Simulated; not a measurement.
**IrPt: the effect of target pressure**

Crystal: IrPt.

```
Pt Ir
1.0
     1.39242    0.80392    4.49970
    -1.39242    0.80392    4.49970
     0.00000   -1.60783    4.49970
Pt Ir
1 1
Direct
  0.50000 0.50000 0.50000
  0.00000 0.00000 0.00000
```

The cell comes from a database or a generator and needn't be the stable form of this composition.

Alike in all runs:

- Program: an electronic-structure code
- Task: relaxation of cell and atoms
- Functional: PBEsol
- Potentials or basis: all-electron LAPW, scalar-relativistic
- Basis error allowed: 0.001 eV/atom
- k mesh: 11 × 11 × 11
- Occupations: fermi-dirac, width 0.05 eV
- Spin: no spin polarisation

Each run relaxes the cell or the atoms first.

```csv
target pressure,relaxed volume (Å³/atom)
0 GPa,?
5 GPa,14.33
10 GPa,14.14
20 GPa,13.79
30 GPa,13.50
```

**Question.** What does the run with target pressure 0 GPa give?

**Answer.** Relaxed volume 14.53 Å³/atom.

Worked out: In Murnaghan's law V^(-B') rises as a straight line in P. The other rows fit best with B' = 5.6, V0 = 14.55 Å³/atom and B0 = 324 GPa, which gives 14.55 Å³/atom at 0 GPa, against the run's 14.53.

Run times: 5 timed runs behind this (PBEsol cell relaxation; inputs of 2 atoms) took 12 to 13 min of wall time each (median 12 min), on one thread of Intel Xeon at 2.5 GHz (Skylake/Cascade Lake). The hosts were shared with other jobs. The program was a development build.
